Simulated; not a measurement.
Runs of the program on GaAgSe2. Symmetry: I-42d, No. 122, tetragonal system. Conventional cell: a = 5.992 Å, b = 5.992 Å, c = 10.883 Å, α = 90.00°, β = 90.00°, γ = 90.00°. Around Ag (site symmetry -4) lie 4 Se at 2.66 Å. Se (site symmetry 2) has 2 Ga at 2.39 Å and 2 Ag at 2.66 Å as nearest neighbours. Around Ga (site symmetry -4) lie 4 Se at 2.39 Å.

```tsv
task	level	potentials or basis	spin	U	cell	cutoff (eV)	smearing	hubbard projectors	double counting	gap on the mesh (eV)	pressure (GPa)	largest force (eV/Å)
single point	PBE	built-in PAW	off	-	atoms moved at random, drawn with an rms of 0.05 Å	420	fermi-dirac 0.05 eV	-	-	0.60	3.9	1.37
relaxation of cell and atoms	PBE+D4	built-in PAW	off	-	relaxed from: volume scaled by 0.8	420	fermi-dirac 0.01 eV	-	-	(b)	0.0	-
projected density of states	RPBE+D3(BJ)+U	SPMS NC	off	Ag d U = 3 eV	as given	925	cold 0.15 eV	ortho-atomic	amf	0.64	(c)	0.70
single point	RPBE+D3(BJ)+U	PseudoDojo standard (PBE files)	SOC, no magnetisation	Ag d U = 8 eV	as given	1170	fermi-dirac 0.01 eV	all-electron-ortho-atomic	fll	1.05	-3.4	0.43
single point	PBE	built-in PAW	off	-	as given	420	fermi-dirac 0.05 eV	-	-	0.53	3.4	(a)
```

Alike in all rows: k mesh 6 × 6 × 6.

Problem. Estimate the missing entries.

Solution. (a) 0.58; (b) 0.33; (c) -4.0.

Caveats: the potentials were made for another functional, which shifts forces and pressure (some runs); the plane-wave basis is chosen anew once the cell has moved, so the energies of steps on either side of that aren't comparable (some runs).

A k mesh can miss the band edges, and rows without SOC leave out spin-orbit coupling on Ag, Ga, Se.

Run times: 5 timed runs behind this (inputs of 8 atoms) took 10 s to 6.9 min of wall time each (median 87 s), on 4 threads of Arm Neoverse V1. Among them: PBE single point (2 runs), 10 to 37 s each; PBE+D4 cell relaxation, 87 s; RPBE+D3(BJ)+U single point with spin-orbit coupling, 6.9 min. The times give a sense of scale, and aren't a controlled comparison. The hosts were shared, so the times are rough. The program was a development build.
